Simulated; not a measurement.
**Tetragonal deformation path in RbCaH₃**

All numbers below come from DFT PBEsol, scalar-relativistic, plane waves, PAW. Settings: plane waves to 420 eV, k-mesh 6×6×6 (Γ-centred), Gaussian smearing 0.05 eV. No spin polarisation. Energies are free energies at this smearing, counted from the undisturbed cell; pressure is positive in compression.

The starting cell (as given, not relaxed at this level; it stands at -1.2 GPa, and it needn't be the usual structure):

```xyz
5
Lattice="4.5470 0.0000 0.0000 0.0000 4.5470 0.0000 0.0000 0.0000 4.5470" Properties=species:S:1:pos:R:3 pbc="T T T"
Rb    0.0000    0.0000    0.0000
Ca    2.2735    2.2735    2.2735
H     0.0000    2.2735    2.2735
H     2.2735    0.0000    2.2735
H     2.2735    2.2735    0.0000
```

At fixed volume and fractional coordinates, lengths along (0.000, 0.000, 1.000) are scaled against those across it; ρ is that ratio over its starting value.

```csv
ρ,ΔE (meV/atom),pressure (GPa),gap on the mesh (eV)
0.650,417.2,5.1,2.03
0.707,246.3,2.8,2.48
0.780,114.5,0.8,2.80
0.850,45.3,-0.4,2.93
0.920,11.2,-1.0,3.02
0.960,2.6,-1.1,3.06
1.000,0.0,-1.2,3.09
1.050,3.5,-1.1,3.06
1.100,13.0,-0.9,3.03
1.200,45.6,-0.2,2.95
1.300,91.3,0.9,2.87
1.414,154.8,2.4,2.75
1.500,208.9,3.6,2.65
```

Time and hardware: 13 of the runs behind this (PBEsol single point; inputs of 5 atoms) took 1.8 to 3.4 s of wall time each (median 3.2 s), on one thread (processor not recorded). The program was a development build.
